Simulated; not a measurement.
# Trial inputs on CdS

The reference input for the program (plane-wave DFT with PAW):

```yaml
crystal:
  lattice:
    - [3.898436, 0.0, 0.0]
    - [0.0, 5.511492, 0.0]
    - [0.0, 0.0, 3.898104]
  atoms:
    - { symbol: Cd, position: [0.5, 0.5, 0.243026] }
    - { symbol: Cd, position: [0.0, 0.0, 0.756974] }
    - { symbol: S, position: [0.5, 0.0, 0.255163] }
    - { symbol: S, position: [0.0, 0.5, 0.744837] }
basis:
  ecutwfc: 420
kpoints:
  mp_grid: { grid: [4, 4, 4] }
hamiltonian:
  xc: pbe
scf:
  occupations: { method: gaussian, width: 0.1 }
output:
  forces: true
  stress: true
  eigenvalues: true
```

Command:

```bash
dft run input.yaml --threads 1 --pin off --max-ram 1331MiB --backend cpu --events-out ev --progress --plain --runs-dir out
```

The run converges in 6 SCF iterations on 27 irreducible k-points: pressure -0.56 GPa, largest force 0.024 eV/Å.

The inputs are trials, many of them unsound on purpose. Their numbers show the effect of the settings and aren't properties of the material. Each trial's input is given as a difference from the reference's; energies are extrapolated to zero smearing where there is one, and pressure is positive in compression. Charged cells sit in a uniform background, and their pressures hang on that convention.

Question: Trial 1:

```diff
 basis:
-  ecutwfc: 420
+  ecutwfc: 160
```

What does the program give?

Answer: The run converges in 9 SCF iterations on 27 irreducible k-points: energy 28.31 eV per atom above the reference, pressure -5.09 GPa (unreliable at so low a cutoff), largest force 0.066 eV/Å (unreliable too), no gap. It warns that the cutoff lies under the recommended one, 420 eV for these potentials.

Question: Trial 2:

```diff
+total_charge: 0.1
 kpoints:
-  mp_grid: { grid: [4, 4, 4] }
+  mp_grid: { grid: [2, 1, 2] }
 hamiltonian:
-  xc: pbe
+  xc: lda
 scf:
+  mixing: { beta: 0.073, preconditioner: local_kerker }
+  max_iter: 30
+  convergence: { dr2_threshold: "1e-8 eV" }
```

What does the program give?

Answer: The run converges in 9 SCF iterations on 4 irreducible k-points: pressure -9.30 GPa (with the neutralising background of the charged cell), largest force 0.122 eV/Å, no gap. It warns that the SCF threshold is loose for the stress.

Question: Trial 3:

```diff
 kpoints:
-  mp_grid: { grid: [4, 4, 4] }
+  mp_grid: { grid: [2, 1, 2] }
 hamiltonian:
-  xc: pbe
+  xc: lda
+  pseudopotentials: { kind: uspp }
 scf:
+  n_extra_bands: 8
+  max_iter: 73
```

What happens?

Answer: The program refuses the input:

```text
Error: YAML parse error: error: line 17 column 29: unknown variant `uspp`, expected one of nc, nc_fr, paw, paw_fr, all_electron
```

Next try, with these keys changed back:

```diff
 hamiltonian:
-  pseudopotentials: { kind: uspp }
```

The run converges in 8 SCF iterations on 4 irreducible k-points: pressure -9.10 GPa, largest force 0.121 eV/Å.

Question: Trial 4:

```diff
 basis:
-  ecutwfc: 420
+  ecutwfc: "11 Ha"
 kpoints:
-  mp_grid: { grid: [4, 4, 4] }
+  mp_grid: { grid: [2.5, 2, 2] }
 scf:
+  max_iter: 98
```

What does the program give?

Answer: The program refuses the input:

```text
Error: YAML parse error: error: line 14 column 21: invalid u32
```

Next try, with these keys changed back:

```diff
 kpoints:
-  mp_grid: { grid: [2.5, 2, 2] }
+  mp_grid: { grid: [4, 4, 4] }
```

The run converges in 6 SCF iterations on 27 irreducible k-points: energy 67.1 meV per atom above the reference, pressure -0.65 GPa, largest force 0.024 eV/Å. It warns that the cutoff lies under the recommended one, 420 eV for these potentials.

Question: Trial 5 (one atom moved):

```diff
 crystal:
   atoms:
-    - { symbol: Cd, position: [0.0, 0.0, 0.756974] }
+    - { symbol: Cd, position: [0.0, 0.0362878146, 0.756974] }
 scf:
-  occupations: { method: gaussian, width: 0.1 }
+  occupations: { method: tetrahedron_uncorrected }
```

How does this run end?

Answer: The run converges in 6 SCF iterations on 30 irreducible k-points: energy 11.5 meV per atom above the reference, pressure 0.06 GPa, largest force 0.531 eV/Å, gap on the sampled k-points 0.21 eV. It warns that the printed bands weren't solved further after the SCF.

Question: Trial 6:

```diff
 kpoints:
-  mp_grid: { grid: [4, 4, 4] }
+  mp_grid: { grid: [0, 4, 4] }
 scf:
-  occupations: { method: gaussian, width: 0.1 }
+  occupations: { method: fixed }
+  lower_state_search: "off"
+  max_iter: 89
```

What does the program give?

Answer: The program refuses the input:

```text
Error: invalid value for `kpoints.mp_grid.grid`: each dimension must be in 1..=255
```

Next try, with these keys changed back:

```diff
 kpoints:
-  mp_grid: { grid: [0, 4, 4] }
+  mp_grid: { grid: [4, 4, 4] }
```

The run converges in 6 SCF iterations on 27 irreducible k-points: energy 0.14 meV per atom below the reference, pressure -0.57 GPa, largest force 0.024 eV/Å, gap on the sampled k-points 0.25 eV.